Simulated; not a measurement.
# HfS2 (P-3m1): notebook

The runs below take HfS2 through band structure, with PBEsol, LDA.

Everything below comes from runs of the program. Logs are shortened: lines on timing, memory, paths and dates and some standing lists are left out, and cuts for length are marked.

**Measured values to compare with.**

“Stress-Tuned Optical Transitions in Layered 1T-MX2 (M=Hf, Zr, Sn; X=S, Se) Crystals”, 2022, pmc:9565717 quotes, for a bulk crystal of HfS2: band gap 1.96 eV (indirect).

The runs below are set against these values where they give the same quantity.

### Step 1. The structure

It takes space group P-3m1 (No. 164, trigonal). The conventional cell has a = 3.640 Å, b = 3.640 Å, c = 6.056 Å, α = 90.00°, β = 90.00°, γ = 120.00°. Hf (site symmetry -3m) has 6 S at 2.54 Å as nearest neighbours. Around S (site symmetry 3m) lie 3 Hf at 2.54 Å.

The cell is a database's computed one.

### Step 2. Band structure, PBEsol

input.yaml

```yaml
crystal:
  lattice:
    - [3.63966418, 0.0, 0.0]
    - [-1.81983209, 3.1520416411, 0.0]
    - [0.0, 0.0, 6.05556247]
  atoms:
    - { symbol: Hf, position: [0.0, 0.0, 0.0] }
    - { symbol: S, position: [0.3333333333, 0.6666666667, 0.23604795] }
    - { symbol: S, position: [0.6666666667, 0.3333333333, 0.76395205] }
kpoints:
  mp_grid: { grid: [8, 8, 5] }
  band_path:
    path:
      - [0.0, 0.0, 0.0]
      - [0.5, 0.0, 0.0]
      - [0.3333333333, 0.3333333333, 0.0]
      - [0.0, 0.0, 0.0]
      - [0.0, 0.0, 0.5]
      - [0.5, 0.0, 0.5]
      - [0.3333333333, 0.3333333333, 0.5]
      - [0.0, 0.0, 0.5]
    npoints: 8
scf:
  occupations: { method: fermi_dirac, width: 0.05 }
hamiltonian:
  xc: pbesol
  pseudopotentials: { kind: all_electron, lapw: { basis_error: 0.002 } }
output:
  forces: true
  stress: true
  eigenvalues: true
```

Potentials or basis: all-electron LAPW, scalar-relativistic.

Launch:

```
dft run input.yaml --threads 2 --pin off --max-ram 8192MiB --backend cpu --events-out ev --progress --plain --runs-dir out
```

Log:

```text
Warning: RAYON_NUM_THREADS=2 ignored (pool sized by the plan → 2); use --threads N
LAPW: plane waves up to 7.831 Å⁻¹, error target 2.0e-3 eV per atom; small_component_spin mean_spin; S in spheres of 1.078 Å, 14 of its electrons in bands, Dirac shells []; Hf in spheres of 1.463 Å, 36 of its electrons in bands, Dirac shells [] (how accurate: hamiltonian.pseudopotentials.lapw.basis_error, Limitations)
Engine: dft, x86_64-unknown-linux-gnu
Pseudopotentials: kind: all_electron
Pseudopotential: Hf, LAPW, valence charge 36, lapw/all_electron/scalar/gaussian/Hf, Koelling and Harmon's equation, gaussian nucleus
Pseudopotential: S, LAPW, valence charge 14, lapw/all_electron/scalar/gaussian/S, Koelling and Harmon's equation, gaussian nucleus
Functional definition: PBEsol
  exchange = pbesol_x
  correlation = pbesol_c
Crystal: 3 atoms, lattice volume = 69.472 Å³
Basis set: ecut = 233.6668719300007 eV, 549 PW (Γ), exchange–correlation at level 2
Bands: 39, of which v1, the nominal top of the filled ones, is band 32 counted from 1 (31 counted from 0)
Symmetry: 12 space group operations
Space group: P-3m1 (ITA 164), of the structure as read, at distance tolerance 4.1e-5 Å
k-points: 40 of 320
Non-local potential: Hf, projectors of the file, none
Non-local potential: S, projectors of the file, none
Initial density: superposition of atomic densities (chi_scale 0.1, normalization cell, long waves kept (reshape's long-wave potential 0.18 eV rms))
Initial wavefunctions: plane waves of lowest kinetic energy (no species holds an atomic orbital)
Functional: x = pbesol(κ = 0.804, μ = 0.12345679012345678), c = pbesol(β = 0.046)
iter 1 solved again at ethr=3.32e-3 eV; its pass at ethr=1.00e-1 eV (dr2=2.12e0 eV) is discarded
SCF iter   1: F=—  HF=-431823.553410 eV  |F-HF|=—  |Δ(HF+E_count)|=         —  Δρ=4.55e-2  dr2=2.12e0  ethr=3.32e-3  ⟨swp⟩=2.0  Hψ=10388  notcnv=0
preconditioner: auto → Resta (q_TF=auto, 2.691 Å⁻¹)  ε∞=3.6  [insulator: Δε(μ)=2.045 eV  Ē_g=16.449 eV  σ=0.050 eV  W_gap=1.00  n_scr=22 (ndim 8)  ℏωp=26.7 eV  f_vac=0.178  D(μ)=0.00/eV (n_scr^D=0)  ε∞_Penn≈3.6]
SCF iter   2: F=—  HF=-431822.798283 eV  |F-HF|=—  |Δ(HF+E_count)|=   7.55e-1  Δρ=1.74e-2  dr2=3.24e-1  ethr=3.32e-3  ⟨swp⟩=3.0  Hψ=4752  notcnv=0
SCF iter   3: F=—  HF=-431822.735085 eV  |F-HF|=—  |Δ(HF+E_count)|=   6.32e-2  Δρ=1.08e-2  dr2=1.07e-1  ethr=5.07e-4  ⟨swp⟩=2.4  Hψ=4700  notcnv=0
SCF iter   4: F=—  HF=-431822.715170 eV  |F-HF|=—  |Δ(HF+E_count)|=         —  Δρ=3.83e-3  dr2=1.23e-2  ethr=1.68e-4  ⟨swp⟩=2.0  Hψ=4674  notcnv=0
the basis was enlarged: its passes take 185.3 KiB over the memory plan, 2 of 2 planned eigensolver slots
SCF iter   5: F=—  HF=-431822.710026 eV  |F-HF|=—  |Δ(HF+E_count)|=   5.14e-3  Δρ=1.29e-3  dr2=1.40e-3  ethr=1.92e-5  ⟨swp⟩=2.0  Hψ=4401  notcnv=0
iter 6 solved again at ethr=1.74e-7 eV; its pass at ethr=2.19e-6 eV (dr2=1.12e-4 eV) is discarded
SCF iter   6: F=—  HF=-431822.710754 eV  |F-HF|=—  |Δ(HF+E_count)|=   7.28e-4  Δρ=3.73e-4  dr2=1.12e-4  ethr=1.74e-7  ⟨swp⟩=2.0  Hψ=7573  notcnv=0
SCF iter   7: F=—  HF=-431822.710935 eV  |F-HF|=—  |Δ(HF+E_count)|=   1.82e-4  Δρ=8.30e-5  dr2=8.80e-6  ethr=1.74e-7  ⟨swp⟩=3.0  Hψ=4620  notcnv=0
SCF iter   8: F=—  HF=-431822.710954 eV  |F-HF|=—  |Δ(HF+E_count)|=   1.86e-5  Δρ=2.33e-5  dr2=5.98e-7  ethr=1.37e-8  ⟨swp⟩=3.0  Hψ=4716  notcnv=0
SCF iter   9: F=-431822.710956 eV  HF=-431822.710956 eV  |F-HF|=7.34e-8  |Δ(HF+E_count)|=   1.63e-6  Δρ=6.61e-6  dr2=4.99e-8  ethr=9.34e-10  ⟨swp⟩=3.0  Hψ=4691  notcnv=0
SCF 1 converged in 9 iterations: F = -431822.710956 eV  dr2 = 4.99e-8
NSCF: frozen V_eff on 57 k-points
SCF converged after 9 iterations
Free energy (F): -431822.710956 eV
Harris-Foulkes:  -431822.710956 eV  (|F-HF|=7.34e-8)
Internal energy: -431822.710955 eV  (E = F + TS)
E sigma→0 (E₀):  -431822.710955 eV
Entropy (-TS):   -0.000001 eV (-0.000 meV/atom)
Fermi energy:    9.492181 eV
--- Per-component energies (eV) ---
  E_band       = -4594.217439
  E_kinetic    = 478086.113479
  E_xc         = -9651.523514
  E_electrostatic = -900257.300919  (all electrons and nuclei)
  E_smearing   = -0.000001  (= −TS)
  E_closure    = 0.000000  (closes the sum)
  E_atoms      = -431801.364834  (free atoms, spherical and without spin; not in F)
  Σ components = -431822.710956   (vs F -431822.710956, Δ=0.00e0)
  Basis errors (estimates in eV, not in F): energy 9.2e-4 per atom: plane waves 8.5e-4 (5.0e-4 summed), levels above the bands 1.6e-68, relativity 5.5e-8, radial functions 7.0e-5, core shells 1.3e-6; eigenvalues (radial functions only) 4.3e-6; not estimated: angular momenta, meshes, grids; target (lapw.basis_error) 2.0e-3; muffin-tin radii S 1.078 Å, Hf 1.463 Å
--- Forces (eV/Å), atoms counted from 1 ---
  atom   1  Hf    -0.00000000    -0.00000000     0.00000000
  atom   2  S      0.00000000     0.00000000    -0.01054618
  atom   3  S     -0.00000000    -0.00000000     0.01054618
  max |Σ_I F_I| component: 4.63e-18 eV/Å
--- Stress (GPa, compression-positive) ---
       -1.995516       0.000000       0.000000
        0.000000      -1.995516       0.000000
        0.000000       0.000000      -0.320642
  P = ⅓ Tr σ = -1.4372 GPa (-14.372 kbar)
--- Band table (eV; the first three rows and the last of 40) ---
  k-point 0: bands = ["-195.0537", "-195.0537", "-192.2503", "-192.2496", "-192.2496", "-192.2235", "-192.2235", "-140.1042", "-140.1042", "-140.1042", "-140.1042", "-140.1013", "-140.1013", "-52.9806", "-21.6722", "-21.5588", "-21.5588", "-4.0806", "-3.1268", "-2.9599", "-2.9399", "-2.9399", "-2.9322", "-2.9322", "-2.9181", "-2.2128", "4.3236", "6.1507", "6.1507", "8.8748", "8.9075", "8.9075", "10.8764", "10.8764", "11.5540", "14.2608", "14.4773", "14.4773", "14.6736"]
  k-point 1: bands = ["-195.0537", "-195.0537", "-192.2503", "-192.2496", "-192.2496", "-192.2235", "-192.2235", "-140.1042", "-140.1042", "-140.1042", "-140.1042", "-140.1013", "-140.1013", "-52.9806", "-21.6723", "-21.5588", "-21.5588", "-4.0309", "-3.1412", "-2.9600", "-2.9399", "-2.9399", "-2.9322", "-2.9322", "-2.9181", "-2.2917", "4.5760", "6.1596", "6.1596", "8.3425", "8.8760", "8.8760", "10.8659", "10.8659", "11.6869", "14.5826", "14.5826", "14.6731", "14.8784"]
  k-point 2: bands = ["-195.0537", "-195.0537", "-192.2503", "-192.2496", "-192.2496", "-192.2235", "-192.2235", "-140.1042", "-140.1042", "-140.1042", "-140.1042", "-140.1013", "-140.1013", "-52.9806", "-21.6723", "-21.5588", "-21.5588", "-3.9372", "-3.1758", "-2.9600", "-2.9399", "-2.9399", "-2.9322", "-2.9322", "-2.9181", "-2.4186", "5.1119", "6.1741", "6.1741", "7.4746", "8.8258", "8.8258", "10.8487", "10.8487", "11.7941", "14.7653", "14.7653", "14.9568", "15.8838"]
  k-point 39: bands = ["-195.0537", "-195.0537", "-192.2503", "-192.2496", "-192.2496", "-192.2235", "-192.2235", "-140.1042", "-140.1042", "-140.1042", "-140.1042", "-140.1013", "-140.1013", "-52.9736", "-21.7162", "-21.6636", "-21.6304", "-3.0515", "-3.0182", "-2.9486", "-2.9439", "-2.9419", "-2.9380", "-2.9232", "-2.5229", "-2.3150", "4.7344", "5.3440", "5.8050", "6.7398", "7.0698", "7.3986", "11.3603", "12.3619", "12.5935", "14.5892", "15.5482", "16.5661", "17.0611"]
```

Wall time 14 s (2 threads of AMD EPYC 7R43 (Zen 3), shared host); peak memory 0.43 GiB.

What came out:

* Free energy: -431822.7110 eV
* Pressure: -1.4 GPa
* Largest force: 0.011 eV/Å
* Band gap on the k mesh: 1.11 eV, indirect (least direct gap 1.84 eV)
* Band gap along the path: 1.09 eV, indirect (least direct gap 1.90 eV)

Forces on the atoms (eV/Å):
```
Hf   0.000  0.000  0.000
S    0.000  0.000 -0.011
S    0.000  0.000  0.011
```

Stress tensor (GPa, compression positive):
```
-2.00  0.00  0.00
 0.00 -2.00  0.00
 0.00  0.00 -0.32
```

Levels at the corners of the path, in eV from the valence-band top:
| point | band 29 | band 30 | band 31 | band 32 | band 33 | band 34 | band 35 | band 36 |
| --- | --- | --- | --- | --- | --- | --- | --- | --- |
| Γ | -2.78 | -0.06 | -0.03 | -0.03 | 1.94 | 1.94 | 2.62 | 5.33 |
| M | -2.47 | -2.43 | -1.77 | -1.25 | 1.24 | 3.99 | 3.99 | 6.26 |
| K | -3.51 | -2.06 | -2.06 | -1.65 | 2.53 | 3.68 | 3.68 | 5.66 |
| Γ | -2.78 | -0.06 | -0.03 | -0.03 | 1.94 | 1.94 | 2.62 | 5.33 |
| A | -2.76 | -1.63 | -0.12 | -0.12 | 1.91 | 1.91 | 2.87 | 5.86 |
| L | -2.58 | -2.31 | -1.07 | -0.91 | 1.09 | 3.98 | 4.03 | 5.69 |
| H | -3.66 | -2.06 | -1.78 | -1.78 | 2.70 | 3.38 | 3.38 | 6.17 |
| A | -2.76 | -1.63 | -0.12 | -0.12 | 1.91 | 1.91 | 2.87 | 5.86 |

Caveat: spin-orbit coupling is left out, which moves the levels of the heavy elements; this functional lacks dispersion, which binds the layers, so the pressure and a relaxed spacing across them are unreliable.

### Step 3. Band structure, LDA

input.yaml: that of step 2 with these lines changed.

```diff
@@ -25,3 +25,3 @@
 hamiltonian:
-  xc: pbesol
+  xc: lda
   pseudopotentials: { kind: all_electron, lapw: { basis_error: 0.002 } }
```

Potentials or basis: all-electron LAPW, scalar-relativistic.

Launch:

```
dft run input.yaml --threads 2 --pin off --max-ram 8192MiB --backend cpu --events-out ev --progress --plain --runs-dir out
```

Log:

```text
Warning: RAYON_NUM_THREADS=2 ignored (pool sized by the plan → 2); use --threads N
LAPW: plane waves up to 7.839 Å⁻¹, error target 2.0e-3 eV per atom; small_component_spin mean_spin; S in spheres of 1.079 Å, 14 of its electrons in bands, Dirac shells []; Hf in spheres of 1.462 Å, 36 of its electrons in bands, Dirac shells [] (how accurate: hamiltonian.pseudopotentials.lapw.basis_error, Limitations)
[... 62 lines left out ...]
  k-point 1: bands = ["-194.6198", "-194.6198", "-192.2546", "-192.2544", "-192.2544", "-192.2286", "-192.2286", "-140.3126", "-140.3126", "-140.3126", "-140.3126", "-140.3095", "-140.3095", "-53.1601", "-21.8533", "-21.7462", "-21.7462", "-4.1550", "-3.3405", "-3.1833", "-3.1630", "-3.1630", "-3.1549", "-3.1549", "-3.1423", "-2.4364", "4.4114", "6.0002", "6.0002", "8.1771", "8.7293", "8.7293", "10.6299", "10.6299", "11.4452", "14.3811", "14.3811", "14.4404", "14.6713"]
  k-point 2: bands = ["-194.6198", "-194.6198", "-192.2546", "-192.2544", "-192.2544", "-192.2286", "-192.2286", "-140.3126", "-140.3126", "-140.3126", "-140.3126", "-140.3095", "-140.3095", "-53.1601", "-21.8534", "-21.7462", "-21.7462", "-4.0594", "-3.3689", "-3.1833", "-3.1630", "-3.1630", "-3.1549", "-3.1549", "-3.1423", "-2.5729", "4.9595", "6.0149", "6.0149", "7.2875", "8.6783", "8.6783", "10.6128", "10.6128", "11.5537", "14.5661", "14.5661", "14.8051", "15.6291"]
  k-point 39: bands = ["-194.6198", "-194.6198", "-192.2546", "-192.2544", "-192.2544", "-192.2286", "-192.2286", "-140.3126", "-140.3126", "-140.3126", "-140.3126", "-140.3095", "-140.3095", "-53.1531", "-21.9034", "-21.8509", "-21.8116", "-3.2578", "-3.2244", "-3.1717", "-3.1679", "-3.1646", "-3.1607", "-3.1469", "-2.6617", "-2.4513", "4.5757", "5.1937", "5.6495", "6.5850", "6.9149", "7.2509", "11.1261", "12.1175", "12.3461", "14.3706", "15.3260", "16.3162", "16.8154"]
```

It took 14 s on 2 threads of AMD EPYC 7R43 (Zen 3), shared host; peak memory 0.42 GiB.

Results:

* Free energy: -431671.0570 eV
* Pressure: -3.9 GPa
* Largest force: 0.206 eV/Å
* Band gap on the k mesh: 1.04 eV, indirect (least direct gap 1.76 eV)
* Band gap along the path: 1.02 eV, indirect (least direct gap 1.82 eV)

Forces in eV/Å, atoms in the order of the input:
```
Hf   0.000  0.000  0.000
S    0.000  0.000 -0.206
S    0.000  0.000  0.206
```

Levels at the corners of the path, in eV from the valence-band top:
```csv
point,band 28,band 29,band 30,band 31,band 32,band 33,band 34,band 35,band 36,band 37
Γ,-2.80,-2.80,-0.06,-0.03,-0.03,1.85,1.85,2.52,5.18,5.49
M,-2.87,-2.48,-2.45,-1.78,-1.24,1.17,3.88,3.88,6.15,6.38
K,-3.51,-3.51,-2.06,-2.06,-1.64,2.44,3.60,3.60,5.57,5.57
Γ,-2.80,-2.80,-0.06,-0.03,-0.03,1.85,1.85,2.52,5.18,5.49
A,-2.77,-2.77,-1.68,-0.12,-0.12,1.82,1.82,2.78,5.81,5.81
L,-3.36,-2.59,-2.33,-1.06,-0.90,1.02,3.87,3.92,5.63,5.93
H,-3.66,-3.66,-2.07,-1.78,-1.78,2.60,3.29,3.29,6.11,6.11
A,-2.77,-2.77,-1.68,-0.12,-0.12,1.82,1.82,2.78,5.81,5.81
```

Caveat: spin-orbit coupling is left out, which moves the levels of the heavy elements.

### Step 4. How close it comes

Step 2. A measured gap of HfS2 is 1.96 eV (indirect; quoted in “Stress-Tuned Optical Transitions in Layered 1T-MX2 (M=Hf, Zr, Sn; X=S, Se) Crystals”, 2022, pmc:9565717); the calculated 1.09 eV misses it by -0.87 eV. Spin-orbit coupling on Hf is left out. The value is that of PBEsol, without temperature or zero-point motion. Semilocal functionals fall short of measured gaps as a rule. The cell is a database's relaxed one, not the measured one, which moves gaps too.

Step 3. A measured gap of HfS2 is 1.96 eV (indirect; quoted in “Stress-Tuned Optical Transitions in Layered 1T-MX2 (M=Hf, Zr, Sn; X=S, Se) Crystals”, 2022, pmc:9565717); the calculated 1.02 eV misses it by -0.94 eV. Spin-orbit coupling on Hf is left out. The value is that of LDA, without temperature or zero-point motion. Semilocal functionals fall short of measured gaps as a rule. The cell is a database's relaxed one, not the measured one, which moves gaps too.
